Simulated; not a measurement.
**Polymorphs and borrowed structures of InGaP2**

InGaP2 was placed in 6 structures, taken from a database of computed structures, borrowed from other compounds or built from prototypes, and relaxed with PBEsol and then r2SCAN+rVV10 in a PAW code, symmetry kept. Energies are static, from a final single point; gaps are the least over its mesh and special points. Computed values for non-magnetic cells; some structures come from databases, others from prototypes and may be hypothetical.

| start | ends in | volume (Å³/atom) | energy, r2SCAN+rVV10 (meV/atom) | gap, r2SCAN+rVV10 (eV) | shaken (PBEsol) |
| --- | --- | --- | --- | --- | --- |
| LiGaO2 type (No. 166) | R-3m | 18.51 | 353 | metal | distorts, same energy |
| MgZrN2 type (No. 141) | I4_1/amd | 18.66 | 372 | metal | returns (16 atoms) |
| database cell R3m (4 atoms) | R3m | 22.75 | 31 | 1.11 | returns (8 atoms) |
| NaAlTe2 type (No. 140) | I4/mcm | 18.86 | 547 | metal | falls 146 meV |
| KCrO2 type (No. 194) | P6_3/mmc | 18.80 | 425 | metal | returns (16 atoms) |
| GaCuS2 type (No. 122) | I-42d | 22.61 | 0 | 1.63 | returns (16 atoms) |

Energies count from the lowest cell; the last column tells what a randomly displaced small cell does when relaxed without symmetry, which tests only the distortions that fit it.

Of the symmetric cells the lowest is the one started from GaCuS2 type (No. 122), which ends in I-42d (No. 122), 31 meV an atom below the next (database cell R3m (4 atoms)). Other structures, not tried here, could lie lower.

The falls are PBEsol's, in meV an atom on the shaken cell's own mesh; a cell that falls isn't a minimum, and its place in the table may change once it distorts.

The cells in order of energy (the first three):
- GaCuS2 type (No. 122): I-42d, 22.61 Å³ an atom. Around In lie 4 P at 2.54 Å; around Ga lie 4 P at 2.36 Å; around P lie 2 Ga at 2.36 Å and 2 In at 2.54 Å.
- database cell R3m (4 atoms): R3m, 22.75 Å³ an atom. In is surrounded by 4 P at 2.50–2.55 Å; Ga is surrounded by 4 P at 2.35–2.42 Å; P is surrounded by 1 Ga at 2.35 Å and 3 In at 2.50 Å; P is surrounded by 3 Ga at 2.42 Å and 1 In at 2.55 Å.
- LiGaO2 type (No. 166): R-3m, 18.51 Å³ an atom. In has 6 P at 2.73 Å; Ga has 6 P at 2.57 Å; P has 3 Ga at 2.57 Å and 3 In at 2.73 Å.

The lowest symmetric cell:
```xyz
8
Lattice="-2.8366 2.8366 5.6210 2.8366 -2.8366 5.6210 2.8366 2.8366 -5.6210" Properties=species:S:1:pos:R:3 pbc="T T T"
In    0.0000    0.0000    5.6210
In    2.8366    0.0000    2.8105
Ga    0.0000    2.8366    2.8105
Ga    0.0000    0.0000    0.0000
P     1.5728    1.4183    7.0262
P     4.2549    1.2638   -1.4052
P     1.2638    1.4183    1.4052
P    -1.4183    1.5728    4.2157
```

No spin-orbit coupling is included; it can move band edges with weight on the heavy atoms by tenths of an eV.

Wall time of the runs: r2SCAN+rVV10 single point (6 runs, 4 to 8 atoms), 15 to 50 s each on 2 threads; PBEsol relaxation (12 runs, 4 to 16 atoms), 15 s to 5 min each on 2 threads, plus one NVIDIA H100 GPU for 4 of the runs; r2SCAN+rVV10 relaxation (6 runs, 4 to 8 atoms), 54 to 95 s each on 2 threads. They ran on 2 threads of various AMD EPYC and Arm Neoverse processors, plus one NVIDIA H100 GPU for 4 of the runs. Each time covers all that its run computed. The hosts were shared with other jobs. The program was a development build.
